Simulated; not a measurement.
Al₃GaN₄: equilibrium cell

Method: plane-wave DFT with PAW (420 eV, 500 eV for r²SCAN). Each run relaxes cell and atoms to zero pressure from this start:

```
Al Ga N
1.0
     5.03769    0.00000    0.00000
     0.00000    3.12544    0.00000
    -0.00336    0.00000    5.41117
Al Ga N
3 1 4
Direct
  0.50010 0.50000 0.16728
  0.00076 0.50000 0.83496
  0.00089 0.00000 0.33158
  0.49971 0.00000 0.66616
  0.11014 0.00000 0.66630
  0.12259 0.50000 0.16717
  0.62590 0.50000 0.84128
  0.62351 0.00000 0.32526
```

The Γ-centred k-mesh is 6×8×4, the occupation rule is Gaussian smearing, 0.02 eV and the spin treatment is unpolarised.

Lengths are those of the conventional cell, space group Pm.

**Question.** Order by relaxed volume, smallest first.
A. PBE
B. LDA
C. PBEsol
D. r2SCAN

**Answer.** B (10.43 Å³/atom), D (10.65 Å³/atom), C (10.69 Å³/atom), A (10.92 Å³/atom).

```tsv
functional	a (Å)	b (Å)	c (Å)	β (°)	volume (Å³/atom)	gap on mesh (eV)
LDA	5.002	3.104	5.372	90.03	10.43	3.77
PBEsol	5.043	3.130	5.418	90.03	10.69	3.48
PBE	5.083	3.151	5.455	90.04	10.92	3.37
r2SCAN	5.038	3.125	5.410	90.03	10.65	4.15
```

Cost: 4 runs of about 9.6 core-minutes in all, on Intel Xeon Processor @ 2.70GHz (shared hosts).